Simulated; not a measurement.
**Strain response of Ba$_{3}$PbO**

All numbers below come from DFT PBEsol, scalar-relativistic, plane waves, PAW. Run with 420 eV cutoff, 8×8×8 k-mesh, Gaussian smearing of 0.10 eV, no spin polarisation.

Reference structure (relaxed):

```xyz
5
Lattice="5.4151 0.0000 0.0000 0.0000 5.4151 0.0000 0.0000 0.0000 5.4151" Properties=species:S:1:pos:R:3 pbc="T T T"
Ba    0.0000    2.7075    2.7075
Ba    2.7075    0.0000    2.7075
Ba    2.7075    2.7075    0.0000
Pb    0.0000    0.0000    0.0000
O     2.7075    2.7075    2.7075
```

Deformation: shear that moves c along a by the strain times its height over the a-b plane, the cell held and the atoms relaxed, all within the symmetry that the strain leaves. Energies are extrapolated to zero smearing.

Spin–orbit coupling is left out, which can shift energies with elements as heavy as these.

| strain (%) | ΔE (meV/atom) | a (Å) | b (Å) | c (Å) |
| --- | --- | --- | --- | --- |
| +0.0 | 0.0 | 5.415 | 5.415 | 5.415 |
| +1.5 | 0.6 | 5.415 | 5.415 | 5.416 |
| +3.0 | 2.5 | 5.415 | 5.415 | 5.418 |
| +4.5 | 5.6 | 5.415 | 5.415 | 5.421 |
| +6.0 | 10.0 | 5.415 | 5.415 | 5.425 |
| +9.0 | 22.5 | 5.415 | 5.415 | 5.437 |

Problem. What stiffness (1/V) d²E/dε² at zero strain does a cubic fit over all points give?

Solution. A cubic fit gives (1/V) d²E/dε² = 28 GPa at zero strain (the shear constant for this plane and direction).

Cost: 6 runs of about 2.4 core-minutes in all, on Intel Xeon 6975P-C (Granite Rapids) (shared hosts).